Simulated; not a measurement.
CoH (R-3m); stretched by 10 % along (1, 1, 1) at fixed volume; spin–orbit coupling, moments along [100].

```
Co H
1.0
     0.18004    1.93724    1.93724
     1.93724    0.18004    1.93724
     1.93724    1.93724    0.18004
Co H
1 1
Cartesian
  0.0000 0.0000 0.0000
  2.0273 2.0273 2.0273
```

Geometry: a structure from the Materials Project, strained as stated; nothing is relaxed.

Settings: PBE, 12×12×12 k mesh, Fermi–Dirac smearing of 0.05 eV. PAW means the program on its default frozen-core files. Site moments are integrated in spheres about the atoms. Start moments (μB): Co1 1.1.

The self-consistent cycle went as follows.

```
iteration  Harris–Foulkes energy less the last (meV)  density residual (eV)  ∫|m| (μB)
        1                                      9.707                6.8e-02     1.0896
        2                                     21.889                4.3e-02     1.1418
        3                                     27.543                6.6e-03     1.1593
        4                                     16.988                1.7e-03     1.1748
        5                                     11.022                3.8e-04     1.1857
        6                                      6.945                1.7e-05     1.1956
        7                                      4.399                2.2e-05     1.2043
        8                                      2.825                2.1e-05     1.2114
        9                                      1.824                4.8e-05     1.2175
       10                                      1.049                1.2e-05     1.2217
       11                                     -0.041                5.5e-04     1.2380
       12                                     -0.030                3.7e-04     1.2446
       13                                      0.000                4.2e-05     1.2473
       14                                     -0.001                2.1e-06     1.2485
       15                                      0.000                2.8e-08     1.2488
       16                                      0.000                8.8e-10     1.2489
       17                                      0.000                8.1e-11     1.2489
```

Site moments (μB): Co1 (0.79, 0.00, -0.79); H2 (-0.01, 0.00, 0.01). Cell moment 1.13 μB.

The runs typed with the search for lower states off end where their start leads. None of this fixes the real material's magnetic order: only patterns that fit the cell were computed, at zero temperature, with a functional that can overstate moments.

Run time: the run behind this (2 atoms in its input) took 20 s of wall time on 3 threads of AMD EPYC 7B13 (Zen 3), with a peak memory of 0.67 GiB. Command: `dft run input.yaml --threads 3 --pin off --max-ram 6144MiB --backend cpu --events-out ev --progress --plain --runs-dir out`. The host was shared, and the program was a development build.
